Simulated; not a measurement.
# LaMg: energy and pressure over a range of volumes

How stiff is LaMg, and at what volume does the pressure vanish? The cell is scaled evenly, atoms carried along, and solved with LAPW, PAW and all-electron datasets made for the crystal.

Program: an electronic-structure code. Level of theory: DFT PBE, scalar-relativistic. These are calculated values, not measurements.

## 1. The starting structure

It takes space group Pm-3m (No. 221, cubic). The conventional cell has a = 3.965 Å, b = 3.965 Å, c = 3.965 Å, α = 90.00°, β = 90.00°, γ = 90.00°. Around La (site symmetry m-3m) lie 8 Mg at 3.43 Å. Mg (site symmetry m-3m) has 8 La at 3.43 Å as nearest neighbours.

Structure file:

```cif
data_structure
_symmetry_space_group_name_H-M 'Pm-3m'
_symmetry_Int_Tables_number 221
_cell_length_a 3.9650
_cell_length_b 3.9650
_cell_length_c 3.9650
_cell_angle_alpha 90.000
_cell_angle_beta 90.000
_cell_angle_gamma 90.000
_cell_volume 62.33
loop_
_atom_site_label
_atom_site_type_symbol
_atom_site_symmetry_multiplicity
_atom_site_Wyckoff_symbol
_atom_site_fract_x
_atom_site_fract_y
_atom_site_fract_z
_atom_site_occupancy
La1 La 1 b 0.50000 0.50000 0.50000 1
Mg1 Mg 1 a 0.00000 0.00000 0.00000 1
```

The file gives the conventional cell by its symmetry; the runs use the cell typed in the input.

The structure is an experimental refinement, used without relaxation.

Atoms are numbered in the order of the input: La1, Mg2.

## 2. Volume × 0.95, LAPW

input.yaml reads:

```yaml
crystal:
  lattice:
    - [3.8977836249, 0.0, 0.0]
    - [0.0, 3.8977836249, 0.0]
    - [0.0, 0.0, 3.8977836249]
  atoms:
    - { symbol: La, position: [0.5, 0.5, 0.5] }
    - { symbol: Mg, position: [0.0, 0.0, 0.0] }
kpoints:
  mp_grid: { grid: [8, 8, 8] }
scf:
  occupations: { method: fermi_dirac, width: 0.03 }
hamiltonian:
  xc: pbe
  pseudopotentials: { kind: all_electron, lapw: { basis_error: 0.0005 } }
output:
  forces: true
  stress: true
  eigenvalues: true
```

Standard output (excerpt; [...] marks lines left out):

```text
LAPW: plane waves up to 5.933 Å⁻¹, error target 5.0e-4 eV per atom; small_component_spin mean_spin; Mg in spheres of 1.524 Å, 10 of its electrons in bands, Dirac shells []; La in spheres of 1.851 Å, 27 of its electrons in bands, Dirac shells []
[...]
Pseudopotentials: kind: all_electron
Pseudopotential: La, LAPW, valence charge 27, Koelling and Harmon's equation, gaussian nucleus
Pseudopotential: Mg, LAPW, valence charge 10, Koelling and Harmon's equation, gaussian nucleus
Functional definition: PBE
[...]
Crystal: 2 atoms, lattice volume = 59.218 Å³
Basis set: ecut = 134.0935596720211 eV, 203 PW (Γ), exchange–correlation at level 2
Bands: 23, of which v1, the nominal top of the filled ones, is band 19 counted from 1 (18 counted from 0)
Symmetry: 48 space group operations
Space group: Pm-3m (ITA 221), of the structure as read, at distance tolerance 3.9e-5 Å
k-points: 35 of 512
[...]
SCF iter   1: F=—  HF=-236559.854499 eV  |F-HF|=—  |Δ(HF+E_count)|=         —  Δρ=9.06e-3  dr2=9.63e-2  ethr=2.60e-4  ⟨swp⟩=2.8  Hψ=5317  notcnv=0
[...]
SCF iter   9: F=-236559.795782 eV  HF=-236559.795782 eV  |F-HF|=4.76e-8  |Δ(HF+E_count)|=   9.14e-9  Δρ=6.59e-6  dr2=6.11e-8  ethr=5.13e-10  ⟨swp⟩=3.0  Hψ=2687  notcnv=0
[...]
SCF converged after 9 iterations
Free energy (F): -236559.795782 eV
[...]
E sigma→0 (E₀):  -236559.791526 eV
Entropy (-TS):   -0.008511 eV (-4.256 meV/atom)
Fermi energy:    10.809396 eV
[...]
--- Forces (eV/Å), atoms counted from 1 ---
  atom   1  La     0.00000000    -0.00000000    -0.00000000
  atom   2  Mg     0.00000000     0.00000000     0.00000000
[...]
--- Stress (GPa, compression-positive) ---
        2.002730       0.000000       0.000000
        0.000000       2.002730       0.000000
        0.000000       0.000000       2.002730
  P = ⅓ Tr σ = 2.0027 GPa (20.027 kbar)
--- Band table (eV; the first three rows and the last of 35) ---
  k-point 0: bands = ["-182.4818", "-182.4818", "-182.4818", "-86.4606", "-86.4606", "-86.4606", "-86.4592", "-86.4592", "-64.6601", "-31.4183", "-31.4183", "-31.4183", "-22.0001", "-5.4589", "-5.4589", "-5.4589", "5.9201", "10.1637", "10.1637", "12.5213", "12.5213", "12.5213", "12.5968"]
[...]
```

It took 6.3 s on 1 thread, shared host.

This run gives: pressure 2.00 GPa; no gap.

## 3. Volume × 0.95, PAW

Changes to input.yaml since step 2:

```diff
@@ -14,3 +14,3 @@
   xc: pbe
-  pseudopotentials: { kind: all_electron, lapw: { basis_error: 0.0005 } }
+  pseudopotentials: { kind: paw }
 output:
@@ -19 +19,2 @@
   eigenvalues: true
+  efg: { contact_densities: true }
```

Standard output (excerpt; [...] marks lines left out):

```text
La: output.efg is read without spin–orbit coupling, which moves field gradients at and beside such atoms by some per cent and up to a factor of two; PAW files take it under magnetization.noncollinear and magnetization.spin_orbit
[...]
Pseudopotentials: kind: paw
Pseudopotential: La, paw, valence charge 11, recommended cutoff 420 eV (normal)
Pseudopotential: Mg, paw, valence charge 10, recommended cutoff 420 eV (normal)
Functional definition: PBE
[...]
Crystal: 2 atoms, lattice volume = 59.218 Å³
Basis set: ecut = 420 eV, 1189 PW (Γ), exchange–correlation on 54×54×54 points (8 copies of the dense FFT grid, shifted against one another)
Bands: 15, of which v1, the nominal top of the filled ones, is band 11 counted from 1 (10 counted from 0)
Symmetry: 48 space group operations
Space group: Pm-3m (ITA 221), of the structure as read, at distance tolerance 3.9e-5 Å
k-points: 35 of 512
[...]
--- Forces (eV/Å), atoms counted from 1 ---
  atom   1  La     0.00000000    -0.00000000     0.00000000
  atom   2  Mg     0.00000000    -0.00000000    -0.00000000
[...]
--- Stress (GPa, compression-positive) ---
        1.993471      -0.000000       0.000000
       -0.000000       1.993471       0.000000
        0.000000       0.000000       1.993471
  P = ⅓ Tr σ = 1.9935 GPa (19.935 kbar)
--- PAW observables at the nuclei: V_zz in 10²¹ V/m², potentials from the cell's mean, atoms counted from 1 ---
  atom   1  La V_zz =    +0.000000   η = 0.0000   by run symmetry: forbidden
            electrostatic potential = -9872.662150 V   contact ρ = 2247103.710595 e/Å³
  atom   2  Mg V_zz =    +0.000000   η = 0.0000   by run symmetry: forbidden
            electrostatic potential = -1104.694114 V   contact ρ = 7802.975606 e/Å³
--- Band table (eV; the first three rows and the last of 35) ---
  k-point 0: bands = ["-66.4425", "-33.1980", "-33.1980", "-33.1980", "-23.7923", "-7.2484", "-7.2484", "-7.2484", "4.1321", "8.3761", "8.3761", "10.7069", "10.7069", "10.7069", "10.7795"]
[...]
```

It took 3.2 s on 1 thread, shared host.

Read from it: pressure 1.99 GPa; no gap.

## 4. Volume × 0.95, crystal datasets

Changes to input.yaml since step 3:

```diff
@@ -14,3 +14,3 @@
   xc: pbe
-  pseudopotentials: { kind: paw }
+  pseudopotentials: { kind: all_electron, datasets: crystal }
 output:
```

Standard output (excerpt; [...] marks lines left out):

```text
[...]
band count auto-derived: 19 (N_el = 13.0; filled up to band 7; 11 by the electrons, moments and atoms)
La: output.efg is read without spin–orbit coupling, which moves field gradients at and beside such atoms by some per cent and up to a factor of two; PAW files take it under magnetization.noncollinear and magnetization.spin_orbit
[...]
Pseudopotentials: kind: all_electron
Pseudopotential: La, paw, valence charge 11, recommended cutoff 240 eV (normal), Koelling and Harmon's equation, gaussian nucleus
Pseudopotential: Mg, paw, valence charge 2, recommended cutoff 240 eV (normal), Koelling and Harmon's equation, gaussian nucleus
Functional definition: PBE
[...]
Crystal: 2 atoms, lattice volume = 59.218 Å³
Basis set: ecut = 240 eV, 485 PW (Γ), exchange–correlation on 40×40×40 points (8 copies of the dense FFT grid, shifted against one another)
[...]
  atom   1  La     0.00000000    -0.00000000    -0.00000000
  atom   2  Mg    -0.00000000    -0.00000000    -0.00000000
[...]
--- Stress (GPa, compression-positive) ---
        2.000066      -0.000000       0.000000
        0.000000       2.000066       0.000000
        0.000000       0.000000       2.000066
  P = ⅓ Tr σ = 2.0001 GPa (20.001 kbar)
--- PAW observables at the nuclei: V_zz in 10²¹ V/m², potentials from the cell's mean, atoms counted from 1 ---
  atom   1  La V_zz =    -0.000000   η = 0.0000   by run symmetry: forbidden
            electrostatic potential = -9872.882117 V   contact ρ = 2246676.287913 e/Å³
  atom   2  Mg V_zz =    +0.000000   η = 0.0000   by run symmetry: forbidden
            electrostatic potential = -1104.651438 V   contact ρ = 7807.352567 e/Å³
--- Band table (eV; the first three rows and the last of 35) ---
  k-point 0: bands = ["-21.9999", "-5.4587", "-5.4587", "-5.4587", "5.9201", "10.1637", "10.1637", "12.5213", "12.5213", "12.5213", "12.5967", "12.5967", "12.5967", "12.7967", "14.6830", "14.6830", "14.6830"]
[...]
```

Wall time 5.2 s (1 thread, shared host).

This run gives: pressure 2.00 GPa; no gap.

## 5. Volume × 0.975, LAPW

input.yaml reads:

```yaml
crystal:
  lattice:
    - [3.9316790969, 0.0, 0.0]
    - [0.0, 3.9316790969, 0.0]
    - [0.0, 0.0, 3.9316790969]
  atoms:
    - { symbol: La, position: [0.5, 0.5, 0.5] }
    - { symbol: Mg, position: [0.0, 0.0, 0.0] }
kpoints:
  mp_grid: { grid: [8, 8, 8] }
scf:
  occupations: { method: fermi_dirac, width: 0.03 }
hamiltonian:
  xc: pbe
  pseudopotentials: { kind: all_electron, lapw: { basis_error: 0.0005 } }
output:
  forces: true
  stress: true
  eigenvalues: true
```

Standard output (excerpt; [...] marks lines left out):

```text
LAPW: plane waves up to 5.873 Å⁻¹, error target 5.0e-4 eV per atom; small_component_spin mean_spin; Mg in spheres of 1.535 Å, 10 of its electrons in bands, Dirac shells []; La in spheres of 1.870 Å, 27 of its electrons in bands, Dirac shells []
[...]
Pseudopotentials: kind: all_electron
Pseudopotential: La, LAPW, valence charge 27, Koelling and Harmon's equation, gaussian nucleus
Pseudopotential: Mg, LAPW, valence charge 10, Koelling and Harmon's equation, gaussian nucleus
Functional definition: PBE
[...]
Crystal: 2 atoms, lattice volume = 60.776 Å³
Basis set: ecut = 131.43361294390138 eV, 203 PW (Γ), exchange–correlation at level 2
Bands: 23, of which v1, the nominal top of the filled ones, is band 19 counted from 1 (18 counted from 0)
Symmetry: 48 space group operations
Space group: Pm-3m (ITA 221), of the structure as read, at distance tolerance 3.9e-5 Å
k-points: 35 of 512
[...]
SCF iter   1: F=—  HF=-236559.867268 eV  |F-HF|=—  |Δ(HF+E_count)|=         —  Δρ=8.84e-3  dr2=9.45e-2  ethr=2.55e-4  ⟨swp⟩=2.8  Hψ=5313  notcnv=0
[...]
SCF iter   9: F=-236559.810246 eV  HF=-236559.810247 eV  |F-HF|=4.50e-8  |Δ(HF+E_count)|=   3.49e-9  Δρ=6.64e-6  dr2=6.54e-8  ethr=4.87e-10  ⟨swp⟩=3.0  Hψ=2692  notcnv=0
[...]
SCF converged after 9 iterations
Free energy (F): -236559.810246 eV
[...]
E sigma→0 (E₀):  -236559.805727 eV
Entropy (-TS):   -0.009039 eV (-4.520 meV/atom)
Fermi energy:    10.483399 eV
[...]
--- Forces (eV/Å), atoms counted from 1 ---
  atom   1  La    -0.00000000    -0.00000000    -0.00000000
  atom   2  Mg     0.00000000    -0.00000000    -0.00000000
[...]
--- Stress (GPa, compression-positive) ---
        0.992062       0.000000       0.000000
        0.000000       0.992062       0.000000
        0.000000       0.000000       0.992062
  P = ⅓ Tr σ = 0.9921 GPa (9.921 kbar)
--- Band table (eV; the first three rows and the last of 35) ---
[... band rows left out ...]
[...]
```

Wall time 6.2 s (1 thread, shared host).

In short: pressure 0.99 GPa; no gap.

## 6. Volume × 0.975, PAW

Changes to input.yaml since step 5:

```diff
@@ -14,3 +14,3 @@
   xc: pbe
-  pseudopotentials: { kind: all_electron, lapw: { basis_error: 0.0005 } }
+  pseudopotentials: { kind: paw }
 output:
@@ -19 +19,2 @@
   eigenvalues: true
+  efg: { contact_densities: true }
```

Standard output (excerpt; [...] marks lines left out):

```text
La: output.efg is read without spin–orbit coupling, which moves field gradients at and beside such atoms by some per cent and up to a factor of two; PAW files take it under magnetization.noncollinear and magnetization.spin_orbit
[...]
Pseudopotentials: kind: paw
Pseudopotential: La, paw, valence charge 11, recommended cutoff 420 eV (normal)
Pseudopotential: Mg, paw, valence charge 10, recommended cutoff 420 eV (normal)
Functional definition: PBE
[...]
Crystal: 2 atoms, lattice volume = 60.776 Å³
Basis set: ecut = 420 eV, 1213 PW (Γ), exchange–correlation on 54×54×54 points (8 copies of the dense FFT grid, shifted against one another)
Bands: 15, of which v1, the nominal top of the filled ones, is band 11 counted from 1 (10 counted from 0)
Symmetry: 48 space group operations
Space group: Pm-3m (ITA 221), of the structure as read, at distance tolerance 3.9e-5 Å
k-points: 35 of 512
[...]
--- Forces (eV/Å), atoms counted from 1 ---
  atom   1  La     0.00000000     0.00000000     0.00000000
  atom   2  Mg     0.00000000    -0.00000000     0.00000000
[...]
--- Stress (GPa, compression-positive) ---
        0.983751       0.000000       0.000000
       -0.000000       0.983751       0.000000
        0.000000       0.000000       0.983751
  P = ⅓ Tr σ = 0.9838 GPa (9.838 kbar)
--- PAW observables at the nuclei: V_zz in 10²¹ V/m², potentials from the cell's mean, atoms counted from 1 ---
  atom   1  La V_zz =    -0.000000   η = 0.0000   by run symmetry: forbidden
            electrostatic potential = -9872.249417 V   contact ρ = 2247102.558313 e/Å³
  atom   2  Mg V_zz =    -0.000000   η = 0.0000   by run symmetry: forbidden
            electrostatic potential = -1104.313418 V   contact ρ = 7802.852826 e/Å³
--- Band table (eV; the first three rows and the last of 35) ---
  k-point 0: bands = ["-66.7584", "-33.5138", "-33.5138", "-33.5138", "-24.1308", "-7.5960", "-7.5960", "-7.5960", "3.8922", "8.1359", "8.1359", "10.3641", "10.3641", "10.3641", "10.4354"]
[...]
```

Wall time 3.4 s (1 thread, shared host).

This run gives: pressure 0.98 GPa; no gap.

(Part 1 of 2 ends here.)
